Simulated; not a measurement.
Crystal: YbSe.

```
CELL_PARAMETERS angstrom
0.00000 2.93350 2.93350
2.93350 0.00000 2.93350
2.93350 2.93350 0.00000
ATOMIC_POSITIONS crystal
Yb 0.00000 0.00000 0.00000
Se 0.50000 0.50000 0.50000
```

Base run:

| Property | Result |
| --- | --- |
| Program | unnamed code |
| Functional | PBEsol |
| Potentials or basis | all-electron LAPW, non-relativistic |
| Cutoff | 220 eV |
| Density cutoff | 879 eV |
| Basis error allowed | 0.001 eV/atom |
| k mesh | 8 × 8 × 8 |
| Occupations | fermi-dirac, width 0.05 eV |
| Spin | collinear spin, ferromagnetic start |
| Starting moments | [1.0, 0.0] μB |

Its results: pressure 4.6 GPa; net moment 0.00 μB per cell.

Problem. After a change of settings the same cell gave: pressure -3.5 GPa; net moment 0.00 μB per cell. Which change was it?
A. potentials or basis from all-electron LAPW, non-relativistic to all-electron LAPW, scalar-relativistic; hubbard terms from none to Yb f U = 4 eV
B. functional from PBEsol to LDA; potentials or basis from all-electron LAPW, non-relativistic to all-electron LAPW, scalar-relativistic
C. potentials or basis from all-electron LAPW, non-relativistic to all-electron LAPW, inner shells corrected to Dirac's equation

Solution. C.

Caveats: an open f shell can end in a state above the lowest; relativity is left out, which matters for the heavier elements (some runs).

Not every run made on this cell is shown here.

Cost: 9 timed runs behind this (inputs of 2 atoms) took 26 s to 3 min of wall time each (median 39 s), on 2 threads of various AMD EPYC, Arm Neoverse and Intel Xeon processors. For example: PBEsol band structure (4 runs), 26 to 39 s each; LDA band structure, 38 s. Each time covers all that its run computed. The hosts were shared with other jobs. The program was a development build.
